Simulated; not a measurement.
Method: DFT PBE, scalar-relativistic, plane waves, PAW. All cells share a 420 eV cutoff and Γ-centred k meshes spaced at most about 0.3 Å⁻¹ (about 0.25 or finer for metals, 2π included). No spin polarisation in the final relaxations.

Temperature and zero-point effects are left out. Lower structures may exist.

Question: Order these relaxed structures of InSe by energy, lowest first, with the energy over the lowest of them.
A.

Space group Fm-3m (No. 225). a = 5.925 Å, b = 5.925 Å, c = 5.925 Å, α = 90.00°, β = 90.00°, γ = 90.00°
```
atom  site  symmetry       x       y       z
  In    4a      m-3m  0.0000  0.0000  0.0000
  Se    4b      m-3m  0.5000  0.0000  0.0000
```

B.

Space group Fd-3m:1 (No. 227). a = 7.359 Å, b = 7.359 Å, c = 7.359 Å, α = 90.00°, β = 90.00°, γ = 90.00°
```csv
atom,site,symmetry,x,y,z
In,8a,-43m,0.2500,0.2500,0.2500
Se,8b,-43m,0.2500,0.7500,0.2500
```

C.

Space group P6_3/mmc (No. 194). a = 4.086 Å, b = 4.086 Å, c = 18.710 Å, α = 90.00°, β = 90.00°, γ = 120.00°
```json
{"atom": "In", "site": "4f", "symmetry": "3m.", "x": "0.3333", "y": "0.6667", "z": "0.1745"}
{"atom": "Se", "site": "4f", "symmetry": "3m.", "x": "0.3333", "y": "0.6667", "z": "0.6065"}
```

Answer: C (0 meV/atom), A (91 meV/atom), B (601 meV/atom). Forms: C P6_3/mmc; A rock salt type, Fm-3m; B In and Se ordered on bcc sites, Fd-3m. Counting Se atoms around In (those within 1.25 times the shortest such distance or 1.15 times the sum of covalent radii, 1.27 where that leaves under three; a plus sign parts nearer from farther groups; the shortest distance is added where it exceeds 1.18 times the sum of covalent radii): C has In 3; A has In 6; B has In 4+6 from 3.2 Å.

Weakly bound directions are ill-defined at this level, which has no dispersion term (P6_3/mmc), and this can change margins and order among such cells. In Fm-3m an odd number of electrons in the primitive cell allows no gap without spin; a larger cell or a magnetic state could open one. A magnetic state wasn't ruled out in cells without spin, among them Fd-3m. The P6_3/mmc cell at 33.8 Å³/atom was relaxed from a cell as deposited in COD. Cells relaxed within their symmetry can be saddle points. Some candidate types were left out of the draw beforehand, so a known form may be missing.

Time and hardware: 3 of the runs behind this (PBE cell relaxation; inputs of 2 to 8 atoms) needed 32 to 69 s of wall time each, on one thread of Intel Xeon Platinum 8375C (Ice Lake). Launch command: `dft run input.yaml --threads 1 --pin off --max-ram 2560MiB --backend cpu --events-out ev --progress --plain --runs-dir out`. The hosts were shared, so the times are rough. The program was a development build.
